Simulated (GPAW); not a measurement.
# LuP (Fm-3m) in GPAW: electron localisation function with r2SCAN

Aim: the electron localisation function of LuP with r2SCAN.

Program: GPAW 26.7.0. These are calculated values, not measurements. Logs are shortened: lines on timing, memory, paths and dates and some standing lists are left out, and cuts for length are marked. The log counts tension as positive stress, the text compression.

## (1) The crystal as given

Symmetry: Fm-3m, No. 225, cubic system. The conventional cell has a = 5.524 Å, b = 5.524 Å, c = 5.524 Å, α = 90.00°, β = 90.00°, γ = 90.00°. Around Lu (site symmetry m-3m) lie 6 P at 2.76 Å. Around P (site symmetry m-3m) lie 6 Lu at 2.76 Å.

The cell comes from a database or a generator and needn't be the stable form of this composition.

## (2) Electron localisation function, r2SCAN

File run.py:

```python
from ase.dft.bandgap import bandgap
from ase.io import read, write
from ase.units import Bohr, GPa
from gpaw import GPAW, PW
from gpaw.elf import elf_from_dft_calculation

atoms = read('LuP.cif')

calc = GPAW(mode=PW(800),
            xc='MGGA_X_R2SCAN+MGGA_C_R2SCAN',
            kpts={'size': (8, 8, 8), 'gamma': True},
            occupations={'name': 'fermi-dirac', 'width': 0.05},
            nbands=29,
            convergence={'density': 1e-05, 'energy': 1e-05},
            maxiter=150,
            txt='gpaw.txt')
atoms.calc = calc
energy = atoms.get_potential_energy()
forces = atoms.get_forces()
stress = atoms.get_stress()
calc.write('gs.gpw')
write('result.traj', atoms)
print(f'Energy: {energy:.6f} eV')
print('Forces (eV/A):')
print(forces.round(4))
print('Stress (GPa):', (stress / GPa).round(3))
print('Fermi level:', round(calc.get_fermi_level(), 4), 'eV')
print(f'Gap: {bandgap(calc)[0]:.4f} eV, direct: {bandgap(calc, direct=True)[0]:.4f} eV')

# fields on the real-space grid
write('density.cube', atoms, data=calc.get_pseudo_density() * Bohr**3)
write('potential.cube', atoms, data=calc.get_electrostatic_potential())
write('elf.cube', atoms, data=elf_from_dft_calculation(calc).data)
```

File LuP.cif:

```cif
data_LuP
_cell_length_a 3.90585631
_cell_length_b 3.90585631
_cell_length_c 3.90585631
_cell_angle_alpha 60.00000000
_cell_angle_beta 60.00000000
_cell_angle_gamma 60.00000000
_space_group_name_H-M_alt 'P1'
_space_group_name_Hall 'P 1'
_space_group_IT_number 1
loop_
_space_group_symop_operation_xyz
'x,y,z'
loop_
_atom_site_label
_atom_site_type_symbol
_atom_site_symmetry_multiplicity
_atom_site_Wyckoff_symbol
_atom_site_fract_x
_atom_site_fract_y
_atom_site_fract_z
_atom_site_occupancy
Lu1 Lu 1 a 0.0000000000 0.0000000000 0.0000000000 1
P1 P 1 a 0.5000000000 0.5000000000 0.5000000000 1
```

Potentials or basis: GPAW PAW data sets (gpaw-data 1.2.1), pw.

Started as:

```
$ OMP_NUM_THREADS=1 python run.py
```

gpaw.txt:

```text
__  _  _
 | _ |_)|_||  |
 |__||  | ||/\| - 26.7.0

Input parameters:
  mode=PW(ecut=800.0),
  convergence={'density': 1e-05, 'energy': 1e-05},
  kpts=MonkhorstPack(size=(8, 8, 8), gamma=True),
  maxiter=150,
  nbands=29,
  occupations=Occupations(name='fermi-dirac', width=0.05),
  xc=XC(name='MGGA_X_R2SCAN+MGGA_C_R2SCAN')

Diagonalizing LCAO Hamiltonian
Converting LCAO to pw mode

                  P

       Lu

Atoms  # Å, Bohr magnetons
|   | symbol |        x |        y |        z |    initial magnetic moments |
|---|--------|----------|----------|----------|-----------------------------|
| 0 |     Lu | 0.000000 | 0.000000 | 0.000000 | ( 0.0000,  0.0000,  0.0000) |
| 1 |      P | 3.905856 | 2.255047 | 1.594559 | ( 0.0000,  0.0000,  0.0000) |

Unit cell  # Å
| periodic |        x |        y |        z |  lengths |    angles |
|----------|----------|----------|----------|----------|-----------|
|      yes | 3.905856 | 0.000000 | 0.000000 | 3.905856 | 60.000000 |
|      yes | 1.952928 | 3.382571 | 0.000000 | 3.905856 | 60.000000 |
|      yes | 1.952928 | 1.127524 | 3.189118 | 3.905856 | 60.000000 |

Number of symmetries: 48
Symmetry operations  # r_c * U_cc + t_c -> r_c
|    | kind |            matrix            |
|----|------|------------------------------|
|  0 |  σ   |  1, 0, 0,  1, 0,-1,  1,-1, 0 |
|  1 |  C2  |  1, 0, 0,  1,-1, 0,  1, 0,-1 |
|  2 |  E   |  1, 0, 0,  0, 1, 0,  0, 0, 1 |
|  3 |  σ   |  1, 0, 0,  0, 0, 1,  0, 1, 0 |
|  4 |  C4  |  1, 0,-1,  1, 0, 0,  1,-1, 0 |
|  5 |  S6  |  1, 0,-1,  1,-1, 0,  1, 0, 0 |
|  6 |  σ   |  1, 0,-1,  0, 1,-1,  0, 0,-1 |
|  7 |  C3  |  1, 0,-1,  0, 0,-1,  0, 1,-1 |
|  8 |  S6  |  1,-1, 0,  1, 0, 0,  1, 0,-1 |
|  9 |  C4  |  1,-1, 0,  1, 0,-1,  1, 0, 0 |
| 10 |  C3  |  1,-1, 0,  0,-1, 1,  0,-1, 0 |
| 11 |  σ   |  1,-1, 0,  0,-1, 0,  0,-1, 1 |
| 12 |  σ   |  0, 1, 0,  1, 0, 0,  0, 0, 1 |
| 13 |  C4  |  0, 1, 0,  0, 1,-1, -1, 1, 0 |
| 14 |  C3  |  0, 1, 0,  0, 0, 1,  1, 0, 0 |
| 15 |  S6  |  0, 1, 0, -1, 1, 0,  0, 1,-1 |
| 16 |  C2  |  0, 1,-1,  1, 0,-1,  0, 0,-1 |
| 17 |  σ   |  0, 1,-1,  0, 1, 0, -1, 1, 0 |
| 18 |  S4  |  0, 1,-1,  0, 0,-1,  1, 0,-1 |
| 19 |  C4  |  0, 1,-1, -1, 1, 0,  0, 1, 0 |
| 20 |  C3  |  0, 0, 1,  1, 0, 0,  0, 1, 0 |
| 21 |  σ   |  0, 0, 1,  0, 1, 0,  1, 0, 0 |
| 22 |  S6  |  0, 0, 1,  0,-1, 1, -1, 0, 1 |
| 23 |  C4  |  0, 0, 1, -1, 0, 1,  0,-1, 1 |
| 24 |  S4  |  0, 0,-1,  1, 0,-1,  0, 1,-1 |
| 25 |  C3  |  0, 0,-1,  0, 1,-1,  1, 0,-1 |
| 26 |  C2  |  0, 0,-1,  0,-1, 0, -1, 0, 0 |
| 27 |  S6  |  0, 0,-1, -1, 0, 0,  0,-1, 0 |
| 28 |  S4  |  0,-1, 1,  1,-1, 0,  0,-1, 0 |
| 29 |  C4  |  0,-1, 1,  0, 0, 1, -1, 0, 1 |
| 30 |  C2  |  0,-1, 1,  0,-1, 0,  1,-1, 0 |
| 31 |  σ   |  0,-1, 1, -1, 0, 1,  0, 0, 1 |
| 32 |  C3  |  0,-1, 0,  1,-1, 0,  0,-1, 1 |
| 33 |  S6  |  0,-1, 0,  0, 0,-1, -1, 0, 0 |
| 34 |  S4  |  0,-1, 0,  0,-1, 1,  1,-1, 0 |
| 35 |  C2  |  0,-1, 0, -1, 0, 0,  0, 0,-1 |
| 36 |  C2  | -1, 1, 0,  0, 1, 0,  0, 1,-1 |
| 37 |  S6  | -1, 1, 0,  0, 1,-1,  0, 1, 0 |
| 38 |  S4  | -1, 1, 0, -1, 0, 1, -1, 0, 0 |
| 39 |  C3  | -1, 1, 0, -1, 0, 0, -1, 0, 1 |
| 40 |  S6  | -1, 0, 1,  0, 0, 1,  0,-1, 1 |
| 41 |  C2  | -1, 0, 1,  0,-1, 1,  0, 0, 1 |
| 42 |  C3  | -1, 0, 1, -1, 1, 0, -1, 0, 0 |
| 43 |  S4  | -1, 0, 1, -1, 0, 0, -1, 1, 0 |
| 44 |  C2  | -1, 0, 0,  0, 0,-1,  0,-1, 0 |
| 45 |  i   | -1, 0, 0,  0,-1, 0,  0, 0,-1 |
| 46 |  σ   | -1, 0, 0, -1, 1, 0, -1, 0, 1 |
| 47 |  C2  | -1, 0, 0, -1, 0, 1, -1, 1, 0 |

BZ-sampling:
  Number of BZ points: 512
  Number of IBZ points: 29

  Monkhorst-Pack size: [8, 8, 8]
  Monkhorst-Pack shift: [0.0625, 0.0625, 0.0625]

K-points  # in reciprocal-cell coordinates
|     |                                coordinates |     weight |
|-----|--------------------------------------------|------------|
|   0 | (  0.00000000,   0.00000000,   0.00000000) | 0.00195312 |
|   1 | (  0.12500000,   0.12500000,   0.00000000) | 0.01171875 |
|   2 | (  0.12500000,   0.12500000,   0.12500000) | 0.01562500 |
|   3 | (  0.25000000,   0.12500000,   0.12500000) | 0.02343750 |
|   4 | (  0.25000000,   0.25000000,   0.00000000) | 0.01171875 |
|   5 | (  0.25000000,   0.25000000,   0.12500000) | 0.04687500 |
|   6 | (  0.25000000,   0.25000000,   0.25000000) | 0.01562500 |
|   7 | (  0.37500000,   0.25000000,  -0.37500000) | 0.04687500 |
|   8 | (  0.37500000,   0.25000000,   0.12500000) | 0.04687500 |
|   9 | (  0.37500000,   0.25000000,   0.25000000) | 0.04687500 |
| ... |                                            |            |
|  28 | (  0.50000000,   0.50000000,   0.50000000) | 0.00781250 |

Plane wave coefficients: 2200
Cutoff: 800.0 eV

Spin-components: 1 (collinear spins)
Bands:           29
Projectors:      13
Spin-degeneracy: 2
Datatype:        complex128

Parallelization:
  kpt:    1
  domain: 1
  band:   1

Density:
  Valence electrons: 30.0
  Components: 1
  Grid points: [27 27 27]
  Charge: 0.0  # |e|

Potential:
  Grid points: [27 27 27]

species:
  Lu:
    name:    Lutetium
    Z:       71.0
    valence: 25
    core:    46
    charge:  0.0  # [|e|]
    compensation charges:
      type: gauss
      rc: 0.35  # [Å]
      lmax: 2
    cutoffs:
      filter: 1.17  # [Å]
      core: 1.59  # [Å]
    projectors
    | kind |    occ | energy [eV] | rcut [Å] |
    |------|--------|-------------|----------|
    |   5s |  2.000 |     -61.058 |    1.164 |
    |   6s |  2.000 |      -4.659 |    1.164 |
    |   5p |  6.000 |     -31.661 |    1.164 |
    |   6p |  0.000 |      -1.345 |    1.164 |
    |   5d |  1.000 |      -1.749 |    1.164 |
    |   4f | 14.000 |      -9.614 |    1.164 |
    |    d |        |      25.463 |    1.164 |
    |    f |        |      17.597 |    1.164 |

    Using partial waves for Lu as LCAO basis

  P:
    name:    Phosphorus
    Z:       15.0
    valence: 5
    core:    10
    charge:  0.0  # [|e|]
    compensation charges:
      type: gauss
      rc: 0.30  # [Å]
      lmax: 2
    cutoffs:
      filter: 1.69  # [Å]
      core: 1.81  # [Å]
    projectors
    | kind |    occ | energy [eV] | rcut [Å] |
    |------|--------|-------------|----------|
    |   3s |  2.000 |     -13.968 |    0.953 |
    |   3p |  3.000 |      -5.506 |    0.953 |
    |    s |        |      13.244 |    0.953 |
    |    p |        |      21.705 |    0.953 |
    |    d |        |       0.000 |    0.953 |

    Using partial waves for P as LCAO basis

Reference energy: -405590.148806  # eV

eigensolver:
  PPCG
  Converge bands: occupied
  niter=2

density mixing:
  MSR1-Mixer
  Pratt-step length: 0.05
  Maximum mixing coefficient: 0.75
  Old densities: 10
  SVD Regularization: 0.005
  Good broyden scale: 1.0
  Trust region scale: 1.0
  Backstep threshold: 4.0
  History deletion threshold: 6.0
  Fourier metric: weight=20.0, sigma=0.015

occupation numbers:
  Fermi-Dirac:
    width: 0.0500  # eV

poisson solver:
  ecut: 6400.0  # eV

xc functional:
  name: MGGA_X_R2SCAN+MGGA_C_R2SCAN with 2 nearest neighbor stencil

convergence criteria:
[... 6 lines left out ...]
|iter     | |      energy | eigst |  dens |
|---------|-|-------------|-------|-------|
|iter:   1| |  -33.863201 | -0.77 |       |
|iter:   2| |  -28.447245 | -1.62 | -1.35 |
|iter:   3| |  -28.191524 | -2.30 | -1.32 |
|iter:   4| |  -28.214006 | -2.64 | -1.72 |
|iter:   5| |  -28.190908 | -2.36 | -1.84 |
|iter:   6| |  -28.193176 | -3.81 | -2.15 |
|iter:   7| |  -28.188599 | -3.56 | -2.32 |
|iter:   8| |  -28.188520 | -5.27 | -3.01 |
|iter:   9| |  -28.188524c| -5.96 | -3.54 |
|iter:  10| |  -28.188522c| -6.90 | -4.09 |
|iter:  11| |  -28.188522c| -8.51c| -4.89 |
|iter:  12| |  -28.188522c| -8.11c| -5.59c|

Converged in 12 steps
Energy contributions relative to reference atoms: (reference = -405590.148806)

Energy contributions:
  Kinetic:          29.161561
  Coulomb:         -26.590711
  Zero:             -0.656302
  External:          0.000000
  Xc:              -30.101896
  Entropy:          -0.002349
  Spinorbit:         0.000000
  ----------------------------
  Free energy:     -28.189697
  Extrapolated:    -28.188522

dipole moment: (-35.707452, -20.615707, -14.577506)  # |e|*Ang

Fermi level: 8.138
Eigenvalues  # (at kpt = [0.000, 0.000, 0.000])
| band index |      eig [eV] | occ [0-2] |
|------------|---------------|-----------|
|          0 |       -49.239 |     2.000 |
|        ... |               |           |
|          4 |        -3.384 |     2.000 |
|          5 |         3.567 |     2.000 |
|          6 |         3.567 |     2.000 |
|          7 |         3.567 |     2.000 |
|          8 |         3.628 |     2.000 |
|          9 |         3.681 |     2.000 |
[... 8 lines left out ...]
|         18 |        10.882 |     0.000 |
|         19 |        10.882 |     0.000 |
|        ... |               |           |
|         28 |        27.812 |     0.000 |

No gap
No difference between direct/indirect transitions

Forces  # eV/Ang
|        x |       y |       z |
|----------|---------|---------|
|  0.00000 | 0.00000 | 0.00000 |  # Lu   0
| -0.00000 | 0.00000 | 0.00000 |  # P    1

Stress tensor  # eV/Ang^3
|        x |         y |         z |
|----------|-----------|-----------|
| 0.000362 |  0.000000 | -0.000000 |
| 0.000000 |  0.000362 |  0.000000 |
| 0.000000 | -0.000000 |  0.000362 |

# Writing to gs.gpw (mode='')
```

It took 2.2 min on 1 thread of AMD EPYC 7B13 (Zen 3), shared host; peak memory 1 GiB.

What came out:

```yaml
Free_energy: -28.1897 eV
Pressure: -0.1 GPa
Band_gap_on_the_k_mesh: none (metal or under the smearing width)
```

Levels at points of the mesh, in eV from the Fermi level:
```csv
k point,band 11,band 12,band 13,band 14,band 15,band 16,band 17,band 18,band 19,band 20
"(0.00, 0.00, 0.00)",-4.46,-4.46,0.60,0.60,0.60,1.96,1.96,1.96,2.74,2.74
"(0.50, 0.50, 0.00)",-4.48,-4.47,-3.27,-0.83,-0.83,-0.25,3.86,4.05,6.23,6.23
"(0.50, 0.50, 0.50)",-4.47,-4.45,-4.44,-2.18,-2.18,4.53,5.24,5.24,5.36,7.75
```

Caveat: one-centre terms of the f shell are cut off; the PAW data sets were made with another functional, which shifts forces and pressure a little. The run has no spin-orbit coupling, so splittings on Lu are missing.
